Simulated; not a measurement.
# LaP2Ru2 (I4/mmm): further runs

The runs below take LaP2Ru2 through relaxation of cell and atoms, with r2SCAN+U.

Program: an electronic-structure code. These are calculated values, not measurements. Logs are shortened: lines on timing, memory, paths and dates and some standing lists are left out, and cuts for length are marked.

### Step 1. The structure

The structure is tetragonal, space group I4/mmm (No. 139). The conventional cell has a = 4.025 Å, b = 4.025 Å, c = 10.951 Å, α = 90.00°, β = 90.00°, γ = 90.00°. Around La (site symmetry 4/mmm) lie 8 P at 3.26 Å and 8 Ru at 3.40 Å. Around Ru (site symmetry -4m2) lie 4 P at 2.32 Å. P (site symmetry 4mm) is surrounded by 4 Ru at 2.32 Å.

The cell is a database's computed one.

### Step 2. Relaxation of cell and atoms, r2SCAN+U

The input, input.yaml:

```yaml
crystal:
  lattice:
    - [-2.0127148974, 2.0127148974, 5.4756243684]
    - [2.0127148974, -2.0127148974, 5.4756243684]
    - [2.0127148974, 2.0127148974, -5.4756243684]
  atoms:
    - { symbol: La, position: [0.0, 0.0, 0.0] }
    - { symbol: Ru, position: [0.25, 0.75, 0.5] }
    - { symbol: Ru, position: [0.75, 0.25, 0.5] }
    - { symbol: P, position: [0.35491024, 0.35491024, 0.0] }
    - { symbol: P, position: [0.64508976, 0.64508976, 0.0] }
hamiltonian:
  xc: r2scan
  pseudopotentials: { kind: paw }
  hubbard:
    sites:
      - { species: La, l: f, u_eff: 2.0 }
      - { species: Ru, l: d, u_eff: 2.0 }
kpoints:
  mp_grid: { grid: [9, 9, 9] }
scf:
  occupations: { method: fermi_dirac, width: 0.05 }
output:
  forces: true
  stress: true
  eigenvalues: true
relax:
  f_tol: 0.01
  max_steps: 40
  cell: { stress_tol: 0.05 }
```

Potentials or basis: built-in PAW.

The run is started by

```
$ dft run input.yaml --threads 2 --pin off --max-ram 5632MiB --backend cpu --events-out ev --progress --plain --runs-dir out
```

What it wrote:

```text
Warning: RAYON_NUM_THREADS=2 ignored (pool sized by the plan → 2); use --threads N
basis.fft_grid_basis auto: the FFT boxes are laid along the combinations [[1, 0, 1], [0, 1, 1], [0, 0, 1]] of the cell's own vectors, 4.025, 4.025 and 6.171 Å long. The dense box has 30×30×48 points. Along the cell's own vectors, as sized, it would have 48×48×48, 2.56 times as many. Of the 16 symmetry operations that the crystal satisfies within crystal.symmetry.tolerance (time reversal apart; of a slab, those that keep its plane) the dense box along the cell's own vectors carries 16, and the one as laid loses 12 of those. basis.fft_grid_basis: typed keeps the cell's own vectors: state it where this run's energies or levels are differenced outside the engine with another run's, or held beside a run that keeps those vectors.
La: projections on atomic orbitals take those of the free atom [Kr 4d10] 4f0 5s2 5p6 5d1 6s2, of charge +0.00 (hamiltonian.pseudopotentials.projection_atoms); the dataset's partial waves leave at most 1.9e-5 of an orbital's norm unspanned inside its sphere
Ru: projections on atomic orbitals take those of the free atom [Ar 3d10] 4s2 4p6 4d7 5s1, of charge +0.00 (hamiltonian.pseudopotentials.projection_atoms); the dataset's partial waves leave at most 8.1e-6 of an orbital's norm unspanned inside its sphere
P: projections on atomic orbitals take those of the free atom [Ne] 3s2 3p3, of charge +0.00 (hamiltonian.pseudopotentials.projection_atoms); the dataset's partial waves leave at most 1.0e-7 of an orbital's norm unspanned inside its sphere
Engine: dft, aarch64-unknown-linux-gnu
Pseudopotentials: kind: paw
Pseudopotential: La, paw, valence charge 11, recommended cutoff 500 eV (meta_gga), La.paw
Pseudopotential: Ru, paw, valence charge 16, recommended cutoff 500 eV (meta_gga), Ru.paw
Pseudopotential: P, paw, valence charge 5, recommended cutoff 500 eV (meta_gga), P.paw
Functional definition: r2SCAN
  parameter k0 = 0.174
  parameter k1 = 0.065
  parameter a1 = 4.9479
  exchange = r2scan_x(k0 = k0, k1 = k1, a1 = a1)
  correlation = r2scan_c
Crystal: 5 atoms, lattice volume = 88.727 Å³
Basis set: ecut = 500 eV, 2291 PW (Γ), FFT grids on a1+a3, a2+a3, a3, exchange–correlation on 120×120×192 points (64 copies of the dense FFT grid, shifted against one another)
Bands: 32, of which v1, the nominal top of the filled ones, is band 27 counted from 1 (26 counted from 0)
Symmetry: 16 space group operations
Space group: I4/mmm (ITA 139), of the structure as read, at distance tolerance 4.5e-5 Å
k-points: 75 of 729
Non-local potential: La, projectors of the file, l = 0: 3, l = 1: 2, l = 2: 2, l = 3: 3
Non-local potential: Ru, projectors of the file, l = 0: 3, l = 1: 2, l = 2: 2, l = 3: 1
Non-local potential: P, projectors of the file, l = 0: 2, l = 1: 2, l = 2: 2
PAW form: soft (Blöchl's): semilocal exchange-correlation on the pseudo side does not see the compensation charge
PAW frozen core: La, regenerated for the run's functional (the file was generated under x = pbe(κ = 0.804, μ = 0.2195149727645171), c = pbe(β = 0.06672455060314922))
PAW frozen core: Ru, regenerated for the run's functional (the file was generated under x = pbe(κ = 0.804, μ = 0.2195149727645171), c = pbe(β = 0.06672455060314922))
PAW frozen core: P, regenerated for the run's functional (the file was generated under x = pbe(κ = 0.804, μ = 0.2195149727645171), c = pbe(β = 0.06672455060314922))
PAW one-centre angular grid: La, 974 points (default); XC on 160 Gauss nodes
PAW one-centre angular grid: Ru, 590 points (default); XC on 160 Gauss nodes
PAW one-centre angular grid: P, 302 points (default); XC on 160 Gauss nodes
Initial density: superposition of atomic densities (chi_scale 0.1, normalization cell, long waves kept (reshape's long-wave potential 0.00 eV rms))
Initial wavefunctions: pseudopotential atomic-orbital guess
Functional: x = r2scan, c = r2scan; τ floored in thin density (d = 2e-4 eV/Å³)
SCF iter   1: F=—  HF=-19570.696058 eV  |F-HF|=—  |Δ(HF+E_count)|=         —  Δρ=1.42e-1  dr2=3.90e1  dr2_τ=1.15e0  ethr=3.10e-3  ⟨swp⟩=6.8  Hψ=9674  notcnv=0
preconditioner: auto → Kerker (q_TF=auto, 2.504 Å⁻¹)  [metal: Δε(μ)=0.006 eV  Ē_g=8.071 eV  σ=0.050 eV  W_gap=0.03  n_scr=32 (ndim 8)  ℏωp=23.3 eV  f_vac=0.000  D(μ)=4.57/eV (n_scr^D=32)]
SCF iter   2: F=—  HF=-19565.926066 eV  |F-HF|=—  |Δ(HF+E_count)|=    4.77e0  Δρ=3.55e-2  dr2=8.85e-1  dr2_τ=1.21e0  ethr=3.10e-3  ⟨swp⟩=5.8  Hψ=7137  notcnv=0  defer=1
SCF iter   3: F=—  HF=-19566.283906 eV  |F-HF|=—  |Δ(HF+E_count)|=   3.58e-1  Δρ=1.95e-2  dr2=2.05e-1  dr2_τ=1.10e-2  ethr=1.67e-3  ⟨swp⟩=4.4  Hψ=4221  notcnv=0  defer=1
SCF iter   4: F=—  HF=-19566.369585 eV  |F-HF|=—  |Δ(HF+E_count)|=   8.57e-2  Δρ=3.65e-3  dr2=1.73e-2  dr2_τ=1.77e-3  ethr=3.86e-4  ⟨swp⟩=5.9  Hψ=5025  notcnv=0  defer=3
SCF iter   5: F=—  HF=-19566.370229 eV  |F-HF|=—  |Δ(HF+E_count)|=   6.44e-4  Δρ=1.08e-3  dr2=1.27e-3  dr2_τ=1.34e-4  ethr=3.27e-5  ⟨swp⟩=3.0  Hψ=4481  notcnv=0  defer=4
SCF iter   6: F=—  HF=-19566.370631 eV  |F-HF|=—  |Δ(HF+E_count)|=   4.02e-4  Δρ=2.61e-4  dr2=7.84e-5  dr2_τ=4.54e-6  ethr=2.41e-6  ⟨swp⟩=2.0  Hψ=4789  notcnv=0  defer=4
SCF iter   7: F=—  HF=-19566.370689 eV  |F-HF|=—  |Δ(HF+E_count)|=   5.80e-5  Δρ=8.88e-5  dr2=1.13e-5  dr2_τ=1.11e-6  ethr=1.48e-7  ⟨swp⟩=2.0  Hψ=3668  notcnv=0  defer=4
[... 42 lines left out ...]
preconditioner: auto → Kerker (q_TF=auto, 2.502 Å⁻¹)  [metal: Δε(μ)=0.013 eV  Ē_g=8.746 eV  σ=0.050 eV  W_gap=0.07  n_scr=32 (ndim 8)  ℏωp=23.3 eV  f_vac=0.000  D(μ)=2.56/eV (n_scr^D=14)]
SCF iter   2: F=—  HF=-19566.373013 eV  |F-HF|=—  |Δ(HF+E_count)|=   2.47e-5  Δρ=3.32e-5  dr2=3.15e-8  dr2_τ=2.97e-7  ethr=2.20e-10  ⟨swp⟩=2.9  Hψ=5014  notcnv=0
SCF iter   3: F=—  HF=-19566.373023 eV  |F-HF|=—  |Δ(HF+E_count)|=   9.91e-6  Δρ=2.43e-6  dr2=4.71e-9  dr2_τ=1.47e-9  ethr=5.95e-11  ⟨swp⟩=2.0  Hψ=3823  notcnv=0
SCF iter   4: F=—  HF=-19566.373023 eV  |F-HF|=—  |Δ(HF+E_count)|=   2.65e-8  Δρ=1.19e-6  dr2=8.89e-10  dr2_τ=2.83e-10  ethr=8.89e-12  ⟨swp⟩=2.0  Hψ=3295  notcnv=0
SCF iter   5: F=—  HF=-19566.373023 eV  |F-HF|=—  |Δ(HF+E_count)|=   8.98e-9  Δρ=1.92e-7  dr2=7.68e-11  dr2_τ=6.42e-12  ethr=1.68e-12  ⟨swp⟩=2.0  Hψ=3781  notcnv=0
SCF iter   6: F=-19566.373023 eV  HF=-19566.373023 eV  |F-HF|=7.28e-12  |Δ(HF+E_count)|=  1.46e-11  Δρ=7.09e-8  dr2=4.06e-12  dr2_τ=1.52e-13  ethr=1.00e-12  ⟨swp⟩=7.8  Hψ=9903  notcnv=0
SCF 5 converged in 6 iterations: F = -19566.373023 eV  dr2 = 4.06e-12
relax step   5: F+E_penalty+E_count = -19566.37302289 eV  Δ(F+E_penalty+E_count) = -9.555e-5 eV  max|allowed force component| = 5.070e-6 eV/Å  Δτ_max = 0.0000 Å  P = -0.000 GPa  Ω = 88.998 Å³  stress off target by 5.05e-4 GPa  SCF on the basis re-selected at this cell (its energy is not comparable with the rows above)  (6 SCF iters)
basis re-selected at this cell: Δ(F+E_penalty+E_count) = -9.555e-5 eV, ΔP = +0.000 GPa vs the last step (what re-selecting the basis moved, of the pressure what is left beyond the Pulay correction that the steps carried, after the strain that the cell walked since its last selection, with what the two solves' SCF thresholds leave and, on support functions, any second-order correction that the steps lacked; it is no measure of the basis error at this ecutwfc). This SCF's stress stands 5.05e-4 GPa from its target on what of the cell is left free (relax.cell.stress_tol is 5.00e-2 GPa) and its largest allowed force component is 5.07e-6 eV/Å (relax.f_tol is 1.00e-2 eV/Å): within both
SCF converged after 6 iterations
Free energy (F): -19566.373023 eV
Harris-Foulkes:  -19566.373023 eV  (|F-HF|=7.28e-12)
Internal energy: -19566.352277 eV  (E = F + TS)
E sigma→0 (E₀):  -19566.362650 eV
Entropy (-TS):   -0.020746 eV (-4.149 meV/atom)
Fermi energy:    15.438784 eV
--- Per-component energies (eV) ---
  E_band       = -315.066296
  E_kinetic    = 1376.333228
  E_local      = -4883.449863  (includes V_loc(G=0)·N_el)
  E_nonlocal   = 847.287526
  E_hartree    = 1835.788843
  E_xc         = -622.905753
  E_vxc        = -832.798346  (∫ρ·V_xc dr)
  E_hubbard    = 3.757738  (on-site DFT+U / exact-exchange correction)
  E_vhub       = -7.768815  (the Hubbard potential's part of the band-sum identity)
  E_paw        = -13549.005072  (= ΣΔE_a)
  E_vpaw       = -538.580530  (= ΣTr[D̂ρ^β])
  E_aug_tail   = 0.000161  (compensation charges beyond the density's cutoff)
  E_vtau       = 52.332687  (kinetic-family band-sum trace: ∫τ·v_τ [+ j·A + Jᵃ·Aᵃ] dr)
  E_ewald      = -4573.424000
  E_core_change = -0.735083  (= ΣΔE_core)
  E_smearing   = -0.020746  (= −TS)
  E_closure    = -0.000000  (closes the sum)
  Σ components = -19566.373023   (vs F -19566.373023, Δ=0.00e0)
--- Forces (eV/Å), atoms counted from 1 ---
  atom   1  La    -0.00000000    -0.00000000     0.00000000
  atom   2  Ru     0.00000000    -0.00000000     0.00000000
  atom   3  Ru     0.00000000     0.00000000     0.00000000
  atom   4  P      0.00000000    -0.00000000    -0.00000507
  atom   5  P      0.00000000     0.00000000     0.00000507
  max |Σ_I F_I| component: 7.89e-31 eV/Å
--- Stress (GPa, compression-positive) ---
       -0.000253      -0.000000       0.000000
       -0.000000      -0.000253       0.000000
       -0.000000      -0.000000       0.000505
  P = ⅓ Tr σ = -0.0000 GPa (-0.000 kbar)
--- Band table (eV; the first three rows and the last of 75) ---
  k-point 0: bands = ["-58.9764", "-58.9094", "-28.5192", "-28.5192", "-28.1889", "-28.1889", "-28.1486", "-28.0603", "-18.7916", "-2.1324", "-1.9145", "-1.9145", "2.2797", "3.7354", "8.5087", "9.6726", "9.6726", "10.4910", "10.6106", "11.5599", "11.5599", "13.5641", "13.9502", "14.4259", "14.6289", "14.6289", "14.9357", "16.8411", "17.5673", "17.5673", "18.2346", "18.3435"]
  k-point 1: bands = ["-58.9723", "-58.9131", "-28.5259", "-28.4773", "-28.2353", "-28.1846", "-28.1433", "-28.0652", "-18.7842", "-2.1155", "-1.9959", "-1.9588", "2.5114", "3.7798", "8.7427", "9.4336", "9.8413", "10.3314", "10.8562", "11.1783", "11.8516", "13.4031", "13.9601", "14.1249", "14.3980", "14.4420", "15.0209", "16.6800", "16.7933", "17.7700", "18.2825", "18.3622"]
  k-point 2: bands = ["-58.9622", "-58.9229", "-28.5427", "-28.3700", "-28.3514", "-28.1737", "-28.1296", "-28.0775", "-18.7658", "-2.1524", "-2.0744", "-2.0686", "3.0205", "3.8971", "8.6894", "9.7454", "10.2328", "10.2770", "10.3021", "11.3574", "12.1074", "13.0880", "13.5329", "13.6064", "13.9350", "13.9581", "15.2771", "16.0841", "16.9005", "17.9193", "18.0976", "18.3884"]
  k-point 74: bands = ["-58.9743", "-58.9115", "-28.5107", "-28.5095", "-28.2004", "-28.1991", "-28.1463", "-28.0625", "-18.7841", "-2.2335", "-1.9729", "-1.8985", "3.0824", "3.2380", "8.6854", "9.3982", "9.4911", "10.3352", "10.7304", "11.3328", "11.4045", "12.7604", "14.3484", "14.3935", "15.1089", "15.6376", "16.4255", "16.8438", "16.9885", "17.6597", "18.0914", "18.1905"]
Occupation matrices written to <dir>
--- Relaxed structure (4 steps of the walk, 4 accepted, 1 SCFs on fresh bases) ---
  F+E_penalty+E_count = -19566.37302289 eV   max|allowed force component| = 5.070e-6 eV/Å   (the final SCF, on the basis selected at the relaxed cell)
  cell:  # Å, volume = 88.9982 Å³
    - [-2.0140477465267344, 2.0140477465267344, 5.485064538153428]
    - [2.0140477465267344, -2.0140477465267344, 5.485064538153428]
    - [2.0140477465267344, 2.0140477465267344, -5.485064538153428]
  atoms:
    - { symbol: La, position: [-3.3660886306631816e-20, -3.366088630663229e-20, -2.5547992390176532e-34] }
    - { symbol: Ru, position: [0.25000000000000006, 0.7499999999999999, 0.49999999999999994] }
    - { symbol: Ru, position: [0.7499999999999999, 0.25000000000000006, 0.49999999999999994] }
    - { symbol: P, position: [0.35370764791476456, 0.35370764791476456, 4.9169091372778824e-34] }
    - { symbol: P, position: [0.6462923520852354, 0.6462923520852354, 7.83361893542034e-34] }
```

It took 91 s on 2 threads of Arm Neoverse V1, shared host; peak memory 0.98 GiB.

Results:

```
Free energy                            : -19566.3730 eV
Relaxed volume                         : 17.80 Å³/atom
Relaxed cell                           : a = 6.181 Å, b = 6.181 Å, c = 6.181 Å, α = 141.96°, β = 141.96°, γ = 54.88°
Space group after relaxing (to 0.05 Å) : I4/mmm (No. 139)
Energy gained by relaxing              : 0.5 meV/atom
Ionic steps                            : 5
Pressure after relaxing                : 0.0 GPa
Band gap on the k mesh                 : none (metal or under the smearing width)
```

Step by step:
| step | energy change (eV) | largest force (eV/Å) | volume (Å³) |
| --- | --- | --- | --- |
| 1 | 0.0000 | 0.1889 | 88.73 |
| 2 | -0.0004 | 0.0690 | 89.47 |
| 3 | -0.0022 | 0.0216 | 88.91 |
| 4 | -0.0022 | 0.0000 | 89.00 |
| 5 | -0.0023 | 0.0000 | 89.00 |

Final structure:
```xyz
5
Lattice="-2.0140 2.0140 5.4851 2.0140 -2.0140 5.4851 2.0140 2.0140 -5.4851" Properties=species:S:1:pos:R:3 pbc="T T T"
La    0.0000    0.0000    0.0000
Ru    2.0140    0.0000    2.7425
Ru    0.0000    2.0140    2.7425
P     0.0000    0.0000    3.8802
P     0.0000    0.0000    7.0899
```

Levels at points of the mesh, in eV from the Fermi level:
| k point | band 24 | band 25 | band 26 | band 27 | band 28 | band 29 |
| --- | --- | --- | --- | --- | --- | --- |
| (0.00, 0.00, 0.00) | -1.01 | -0.81 | -0.81 | -0.50 | 1.40 | 2.13 |

Eigenvalues of the final occupation matrices:
| site | spin | trace | eigenvalues |
| --- | --- | --- | --- |
| site 1 | 1 | 0.07 | 0.01 0.01 0.01 0.01 0.01 0.01 0.01 |
| site 2 | 1 | 3.78 | 0.64 0.76 0.79 0.79 0.79 |
| site 3 | 1 | 3.78 | 0.64 0.76 0.79 0.79 0.79 |

Caveat: the magnetic or orbital state may not be the lowest; the plane-wave basis is chosen anew once the cell has moved, so the energies of steps on either side of that aren't comparable; U without spin polarisation on a metal has little footing; the PAW data sets come from PBE, with cores solved anew for the run's functional, which leaves a small shift of forces and pressure; the U is typed as a test and isn't derived for this compound. The run has no spin-orbit coupling, so splittings on La are missing.

### Step 3. Relaxation of cell and atoms, r2SCAN+U

Edit input.yaml of step 2 so:

```diff
@@ -16,4 +16,4 @@
     sites:
-      - { species: La, l: f, u_eff: 2.0 }
-      - { species: Ru, l: d, u_eff: 2.0 }
+      - { species: La, l: f, u_eff: 3.0 }
+      - { species: Ru, l: d, u_eff: 3.0 }
 kpoints:
```

Potentials or basis: built-in PAW.

The run is started by

```
$ dft run input.yaml --threads 2 --pin off --max-ram 5632MiB --backend cpu --events-out ev --progress --plain --runs-dir out
```

Wall time 88 s (2 threads of Arm Neoverse V1, shared host); peak memory 0.99 GiB.

It converged, with:

| Item | Value |
| --- | --- |
| Free energy | -19564.5124 eV |
| Relaxed volume | 17.81 Å³/atom |
| Relaxed cell | a = 6.178 Å, b = 6.178 Å, c = 6.178 Å, α = 141.92°, β = 141.92°, γ = 54.95° |
| Space group after relaxing (to 0.05 Å) | I4/mmm (No. 139) |
| Energy gained by relaxing | 1.0 meV/atom |
| Ionic steps | 5 |
| Pressure after relaxing | 0.0 GPa |
| Band gap on the k mesh | none (metal or under the smearing width) |

The path:
| step | energy change (eV) | largest force (eV/Å) | volume (Å³) |
| --- | --- | --- | --- |
| 1 | 0.0000 | 0.2788 | 88.73 |
| 2 | -0.0011 | 0.1055 | 89.72 |
| 3 | -0.0048 | 0.0276 | 88.94 |
| 4 | -0.0049 | 0.0005 | 89.06 |
| 5 | -0.0050 | 0.0005 | 89.06 |

Final structure:
```xyz
5
Lattice="-2.0155 2.0155 5.4810 2.0155 -2.0155 5.4810 2.0155 2.0155 -5.4810" Properties=species:S:1:pos:R:3 pbc="T T T"
La    0.0000    0.0000    0.0000
Ru    2.0155    0.0000    2.7405
Ru    0.0000    2.0155    2.7405
P     0.0000    0.0000    3.8721
P     0.0000    0.0000    7.0900
```

Levels at points of the mesh, in eV from the Fermi level:
```
           k point  band 24  band 25  band 26  band 27  band 28  band 29
(0.00, 0.00, 0.00)    -1.11    -0.87    -0.87    -0.53     1.47     2.33
```

Eigenvalues of the final occupation matrices:
```csv
site,spin,trace,eigenvalues
site 1,1,0.06,0.01 0.01 0.01 0.01 0.01 0.01 0.01
site 2,1,3.80,0.64 0.77 0.79 0.80 0.80
site 3,1,3.80,0.64 0.77 0.79 0.80 0.80
```

Caveat: the magnetic or orbital state may not be the lowest; the plane-wave basis is chosen anew once the cell has moved, so the energies of steps on either side of that aren't comparable; U without spin polarisation on a metal has little footing; the PAW data sets come from PBE, with cores solved anew for the run's functional, which leaves a small shift of forces and pressure; the U is typed as a test and isn't derived for this compound. Spin-orbit coupling is left out, which matters for the levels of La.

### Step 4. Relaxation of cell and atoms, r2SCAN+U

Edit input.yaml of step 3 so:

```diff
@@ -16,4 +16,4 @@
     sites:
-      - { species: La, l: f, u_eff: 3.0 }
-      - { species: Ru, l: d, u_eff: 3.0 }
+      - { species: La, l: f, u_eff: 4.0 }
+      - { species: Ru, l: d, u_eff: 4.0 }
 kpoints:
@@ -26,2 +26,6 @@
   eigenvalues: true
+  write_density: true
+  write_potential: true
+  elf: true
+  volumetric_format: npy
 relax:
```

The run is started by

```
$ dft run input.yaml --threads 2 --pin off --max-ram 5632MiB --backend cpu --events-out ev --progress --plain --runs-dir out
```

It took 1.7 min on 2 threads of Arm Neoverse V1, shared host; peak memory 1.3 GiB.

The run converged. Its results:

```yaml
Free_energy: -19562.6879 eV
Relaxed_volume: 17.83 Å³/atom
Relaxed_cell: a = 6.174 Å, b = 6.174 Å, c = 6.174 Å, α = 141.86°, β = 141.86°, γ = 55.04°
Space_group_after_relaxing_to_0.05_Å: I4/mmm (No. 139)
Energy_gained_by_relaxing: 1.8 meV/atom
Ionic_steps: 5
Pressure_after_relaxing: 0.0 GPa
Band_gap_on_the_k_mesh: none (metal or under the smearing width)
```

The path:
```csv
step,energy change (eV),largest force (eV/Å),volume (Å³)
1,0.0000,0.3696,88.73
2,-0.0022,0.1468,89.99
3,-0.0088,0.0320,88.98
4,-0.0089,0.0010,89.13
5,-0.0090,0.0010,89.13
```

Final structure:
```
CELL_PARAMETERS angstrom
-2.01734 2.01734 5.47527
2.01734 -2.01734 5.47527
2.01734 2.01734 -5.47527
ATOMIC_POSITIONS crystal
La 0.00000 0.00000 0.00000
Ru 0.25000 0.75000 0.50000
Ru 0.75000 0.25000 0.50000
P 0.35275 0.35275 0.00000
P 0.64725 0.64725 0.00000
```

Levels at points of the mesh, in eV from the Fermi level:
| k point | band 22 | band 23 | band 24 | band 25 | band 26 | band 27 | band 28 | band 29 | band 30 | band 31 |
| --- | --- | --- | --- | --- | --- | --- | --- | --- | --- | --- |
| (0.00, 0.00, 0.00) | -2.01 | -1.52 | -1.24 | -0.94 | -0.94 | -0.54 | 1.55 | 2.50 | 2.50 | 3.47 |

Eigenvalues of the final occupation matrices:
| site | spin | trace | eigenvalues |
| --- | --- | --- | --- |
| site 1 | 1 | 0.05 | 0.00 0.00 0.01 0.01 0.01 0.01 0.01 |
| site 2 | 1 | 3.82 | 0.63 0.78 0.80 0.81 0.81 |
| site 3 | 1 | 3.82 | 0.63 0.78 0.80 0.81 0.81 |

Caveat: the magnetic or orbital state may not be the lowest; the plane-wave basis is chosen anew once the cell has moved, so the energies of steps on either side of that aren't comparable; U without spin polarisation on a metal has little footing; the PAW data sets come from PBE, with cores solved anew for the run's functional, which leaves a small shift of forces and pressure; the U is typed as a test and isn't derived for this compound.

[end of part 1 of 3]
